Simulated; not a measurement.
# How fast does Ag move in SiC?

All numbers below come from an electronic-structure code, DFT PBE, scalar-relativistic, plane waves, PAW. (420 eV cutoff, 2×2×2 k-mesh, Gaussian smearing of 0.02 eV, no spin polarisation)

Host crystal, relaxed:

```cif
data_structure
_symmetry_space_group_name_H-M 'P 1'
_symmetry_Int_Tables_number 1
_cell_length_a 3.0941
_cell_length_b 3.0941
_cell_length_c 10.1293
_cell_angle_alpha 90.000
_cell_angle_beta 90.000
_cell_angle_gamma 120.000
_cell_volume 83.98
loop_
_atom_site_label
_atom_site_type_symbol
_atom_site_fract_x
_atom_site_fract_y
_atom_site_fract_z
_atom_site_occupancy
Si1 Si 0.66667 0.33333 0.93784 1
Si2 Si 0.33333 0.66667 0.43784 1
Si3 Si 0.00000 0.00000 0.68790 1
Si4 Si 0.00000 0.00000 0.18790 1
C1 C 0.66667 0.33333 0.74981 1
C2 C 0.33333 0.66667 0.24981 1
C3 C 0.00000 0.00000 0.50045 1
C4 C 0.00000 0.00000 0.00045 1
```

In a supercell of 32 host sites with charge +1, interstitial Ag hops to an equivalent place, moving 1.15 Å. Climbing-image nudged elastic band at fixed cell; the order of the saddle wasn't checked, and the small cell leaves errors of about a tenth of an eV. Both ends share most of their nearest neighbours, so the atom only shifts within one site or cage, and diffusion needs further steps that weren't computed.

| image | path (Å) | E − E(0) (eV) |
| --- | --- | --- |
| 0 | 0.00 | 0.000 |
| 1 | 0.24 | 0.018 |
| 2 | 0.47 | 0.088 |
| 3 | 0.71 | 0.144 |
| 4 | 0.95 | 0.088 |
| 5 | 1.19 | 0.018 |
| 6 | 1.42 | 0.000 |

Q: What are the barriers forward and back, and what attempt frequency does the shape suggest?

A: Forward 0.14 eV, back 0.14 eV, the ends being level. For a sinusoidal profile E_b sin²(πx/l), with the Ag atom alone moving, ν = (1/l)√(E_b/2m) = 2.2×10¹² s⁻¹, within an order of magnitude of the customary 10¹³ s⁻¹; a true prefactor needs the vibrations at the minimum and at the saddle.

Q: With ν = 10¹³ s⁻¹, give the forward jump rate along this one path, the wait 1/k for that jump, the diffusivity D ≈ l²k and the distance √(Dt) covered in an hour at 300, 600 and 1000 K, taking the host as solid throughout.

A: k = ν exp(−E_b/k_BT):
```
T (K) k (1/s) wait (s) D (cm²/s)  √(Dt) in 1 h (nm)
  300  3.9×10¹⁰  2.6×10⁻¹¹   5.1×10⁻⁶            1.4×10⁶
  600  6.2×10¹¹  1.6×10⁻¹²   8.2×10⁻⁵            5.4×10⁶
 1000  1.9×10¹²  5.3×10⁻¹³   2.5×10⁻⁴            9.5×10⁶
```

D = l²k holds for six equivalent jumps in three dimensions (z l²k/6) and is a scale otherwise. Long-range transport needs a connected net of such jumps, and traps slow it. D is that of an interstitial already there. An error of 0.1 eV in the barrier changes k by a factor of 48 at 300 K and 3.2 at 1000 K.

Cost: a run of the PBE path search behind this (33 atoms in its input) took 88 s of wall time on 4 threads of AMD EPYC 9R45 (Zen 5), with a peak memory of 2.3 GiB. Command: `dft run input.yaml --threads 4 --pin off --max-ram 8192MiB --backend cpu --events-out ev --progress --plain --runs-dir out`. The machine was shared with other jobs. The program was a development build.
